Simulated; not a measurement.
**Calculated with an electronic-structure code: HgPS3, settings compared**

The command:

```bash
dft run input.yaml --threads 1 --pin off --max-ram 2560MiB --backend cpu --events-out ev --progress --plain --runs-dir out
```

The input file (plane waves):

```yaml
crystal:
  lattice:
    - [6.281317, 0.0, 0.0]
    - [-3.064513, 5.494545, 0.0]
    - [-1.936136, -1.966619, 6.606133]
  atoms:
    - { symbol: S, position: [0.0761, 0.3345, 0.1901] }
    - { symbol: S, position: [0.9239, 0.6655, 0.8099] }
    - { symbol: S, position: [0.2883, 0.2543, 0.7368] }
    - { symbol: S, position: [0.7117, 0.7457, 0.2632] }
    - { symbol: S, position: [0.5024, 0.1401, 0.2804] }
    - { symbol: S, position: [0.4976, 0.8599, 0.7196] }
    - { symbol: P, position: [0.4546, 0.4375, 0.3312] }
    - { symbol: P, position: [0.5454, 0.5625, 0.6688] }
    - { symbol: Hg, position: [0.8822, 0.2511, 0.661] }
    - { symbol: Hg, position: [0.1178, 0.7489, 0.339] }
kpoints:
  mp_grid: { grid: [4, 4, 3], shift: [0.5, 0.0, 0.0] }
magnetization:
  spin_polarized: false
scf:
  occupations: { method: fermi_dirac }
hamiltonian:
  pseudopotentials: { kind: paw }
  xc: r2scan
total_charge: 1
basis:
  ecutwfc: 500
output:
  forces: true
  stress: true
  eigenvalues: true
```

Origin of the cell: a database entry, scaled a little.

The smearing width isn't typed, so it takes its default of 0.1 eV.

Output of this run (shortened):

```
Pseudopotentials: kind: paw
Pseudopotential: S, paw, valence charge 6, recommended cutoff 500 eV (meta_gga), S.paw
Pseudopotential: P, paw, valence charge 5, recommended cutoff 500 eV (meta_gga), P.paw
Pseudopotential: Hg, paw, valence charge 20, recommended cutoff 500 eV (meta_gga), Hg.paw
Functional definition: r2SCAN
  exchange = r2scan_x(k0 = k0, k1 = k1, a1 = a1)
  correlation = r2scan_c
Crystal: 10 atoms, lattice volume = 227.997 Å³
Basis set: ecut = 500 eV, 5819 PW (Γ), exchange–correlation on 192×192×216 points (64 copies of the dense FFT grid, shifted against one another)
Bands: 53, of which v1, the nominal top of the filled ones, is band 43 counted from 1 (42 counted from 0)
Symmetry: 2 space group operations
[… 11 lines left out …]
Initial density: superposition of atomic densities (neutral atoms scaled as one to the charged cell's electrons: chi_scale 0, normalization atom), corrected by the library's trained network
Functional: x = r2scan, c = r2scan; τ floored in thin density (d = 2e-4 eV/Å³)
SCF iter   1: F=—  HF=-34618.663488 eV  Δρ=3.43e-2  dr2=4.56e0  dr2_τ=1.61e-1
SCF iter   2: F=—  HF=-34617.639037 eV  Δρ=2.38e-2  dr2=1.20e0  dr2_τ=3.40e-1  defer=41
SCF iter   3: F=—  HF=-34617.282590 eV  Δρ=3.41e-3  dr2=4.83e-2  dr2_τ=1.57e-3  defer=45
SCF iter   4: F=—  HF=-34617.271889 eV  Δρ=9.86e-4  dr2=4.67e-3  dr2_τ=2.87e-4  defer=45
SCF iter   5: F=—  HF=-34617.271030 eV  Δρ=3.71e-4  dr2=7.61e-4  dr2_τ=2.02e-5  defer=45
SCF iter   6: F=—  HF=-34617.270940 eV  Δρ=1.34e-4  dr2=1.02e-4  dr2_τ=1.70e-6  defer=45
SCF iter   7: F=—  HF=-34617.270923 eV  Δρ=3.87e-5  dr2=5.68e-6  dr2_τ=2.58e-7  defer=45
SCF iter   8: F=—  HF=-34617.270723 eV  Δρ=9.54e-6  dr2=2.86e-7  dr2_τ=2.62e-8  defer=45
SCF iter   9: F=-34617.270723 eV  HF=-34617.270723 eV  Δρ=3.05e-6  dr2=2.99e-8  dr2_τ=1.93e-9
SCF 1 converged in 9 iterations: F = -34617.270723 eV  dr2 = 2.99e-8
SCF converged after 9 iterations
Free energy (F): -34617.270723 eV
Harris-Foulkes:  -34617.270723 eV  (|F-HF|=7.81e-9)
Internal energy: -34617.067755 eV  (E = F + TS)
E sigma→0 (E₀):  -34617.169239 eV
Entropy (-TS):   -0.202968 eV (-20.297 meV/atom)
Fermi energy:    5.485536 eV
--- Per-component energies (eV) ---
  E_band       = -1159.991368
  E_kinetic    = 1968.948818
  E_local      = -8777.491589  (includes V_loc(G=0)·N_el)
  E_nonlocal   = 383.775145
  E_hartree    = 3706.462049
  E_xc         = -1069.238256
  E_vxc        = -1257.878963  (∫ρ·V_xc dr)
  E_paw        = -24749.034992  (= ΣΔE_a)
  E_vpaw       = -962.852223  (= ΣTr[D̂ρ^β])
  E_aug_tail   = 0.000778  (compensation charges beyond the density's cutoff)
  E_vtau       = 72.576035  (kinetic-family band-sum trace: ∫τ·v_τ [+ j·A + Jᵃ·Aᵃ] dr)
  E_ewald      = -6079.351566
  E_core_change = -1.138140  (= ΣΔE_core)
  E_smearing   = -0.202968  (= −TS)
  E_deformation_potential = 12.123818  (in the stress; not in F)
  Σ components = -34617.270723   (vs F -34617.270723, Δ=0.00e0)
--- Forces (eV/Å), atoms counted from 1 ---
[… 5 lines left out …]
  atom   6  S      0.050458    -0.019683    -0.132241
  atom   7  P     -0.124526    -0.108676    -0.345418
  atom   8  P      0.124526     0.108676     0.345418
  atom   9  Hg    -0.217383    -0.018679    -0.113323
  atom  10  Hg     0.217383     0.018679     0.113323
  max |Σ_I F_I| component: 0.00e0 eV/Å
--- Stress (GPa, compression-positive) ---
       -0.328755      -0.270232      -0.401892
       -0.270231      -0.695011      -0.133518
       -0.401894      -0.133518      -0.478703
  P = ⅓ Tr σ = -0.5008 GPa (-5.008 kbar)
```

The same input was run again with these changes:

1. `scf.occupations.method` fermi_dirac → gaussian; `scf.occupations.width` default → 0.005; `basis.ecutwfc` 500 → "450 eV"
2. `scf.occupations.method` fermi_dirac → gaussian; `scf.occupations.width` default → 0.001; `scf.n_extra_bands` default → 16
3. `hamiltonian.xc` r2scan → revpbe
4. `kpoints.mp_grid.shift` [0.5, 0.0, 0.0] → [0.5, 0.5, 0.5]

```
 run        end  SCF iterations  P (GPa)  max force component (eV/Å)  moment (μB)  ΔE(σ→0) (meV/atom)
base  converged               9        –                       0.345            –                   0
   1  converged              13        –                       0.491            –                3.30
   2  converged              19        –                       0.494            –                2.52
   3  converged               9        –                       0.281            –                   –
   4  converged               9        –                       0.329            –                0.09
```

Energies are compared only where functional, datasets, charge and starting cell are the same.

Caveats of the base run: charged cell with a uniform background, whose pressure depends on convention; no moments, though an odd count or open d shells may carry them; no spin-orbit coupling, though heavy elements are present; the k mesh is coarse if the cell is a metal.

Run 1: the cutoff lies below the datasets' advice.
Run 3: forces of this functional can be a tenth off on datasets made under PBE.

The base run took 22 s on 1 thread of Intel(R) Xeon(R) 6975P-C (Granite Rapids), with other jobs on the host, peak memory 1.1 GiB, from the program's own first density.
